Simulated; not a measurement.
**PbO (Litharge) under changes of volume**

One of the cells (19.940 Å³/atom); the others are scaled copies at fixed shape and fractional positions:

```
CELL_PARAMETERS angstrom
3.99000 0.00000 0.00000
0.00000 3.99000 0.00000
0.00000 0.00000 5.01000
ATOMIC_POSITIONS crystal
Pb 0.50000 0.00000 0.76000
Pb 0.00000 0.50000 0.24000
O 0.50000 0.50000 0.00000
O 0.00000 0.00000 0.00000
```

* Program: an electronic-structure code
* Functional: LDA
* Potentials or basis: all-electron LAPW, scalar-relativistic
* Cutoff: 294 eV (chosen from the basis error)
* Basis error allowed: 0.002 eV/atom
* k mesh: 7 × 7 × 6
* Occupations: fermi-dirac, width 0.05 eV
* Spin: no spin polarisation

| volume (Å³/atom) | energy over the lowest point (meV/atom) | pressure (GPa) | gap on the mesh (eV) | largest force (eV/Å) |
| --- | --- | --- | --- | --- |
| 18.744 | 2.03 | 1.9 | 1.29 | 0.239 |
| 19.142 | 0.00 | -0.2 | 1.32 | 0.063 |
| 19.541 | 2.73 | -2.0 | 1.36 | 0.341 |
| 19.940 | 9.69 | -3.6 | 1.38 | 0.599 |
| 20.339 | 20.44 | -5.0 | 1.41 | 0.838 |
| 20.738 | 34.54 | -6.3 | 1.43 | 1.058 |
| 21.136 | ? | ? | ? | ? |

Problem. What does the run at 21.136 Å³/atom give?

Solution. Energy over the lowest point 51.64 meV/atom; pressure -7.4 GPa; gap on the mesh 1.45 eV; largest force 1.263 eV/Å.

Worked out: A Birch-Murnaghan fit of order 3 (a polynomial in V^(-2/3)) to the other rows has its minimum at 19.11 Å³/atom with B0 = V·E''(V) = 93 GPa and B' = 4.6 at fixed shape and positions, which overstates the stiffness. It gives 51.59 meV/atom at 21.136 Å³/atom, against the run's 51.64, and -dE/dV = -7.4 GPa, against -7.4. A parabola through the other rows of the gap, of slope 0.95 eV per unit of ln V there, extrapolates to 1.45 eV, against the run's 1.45.

Energies are extrapolated to zero smearing.

Caveats: spin-orbit coupling is left out, which as a rule narrows the gap of such compounds by several tenths of an eV; an odd mesh through Γ misses points on the zone boundary, where band edges often lie; forces of over 1 eV/Å show positions far from the minimum, so gaps and moduli don't describe the material at rest (some runs).

The runs don't all hold the same shells in valence.

Time and hardware: 7 timed runs behind this (LDA single point; inputs of 4 atoms) took 31 to 34 s of wall time each (median 33 s), on 2 threads of Arm Neoverse V2. Launch command: `dft run input.yaml --threads 2 --pin off --max-ram 8192MiB --backend cpu --events-out ev --progress --plain --runs-dir out`. The hosts were shared, so the times are rough. The program was a development build.
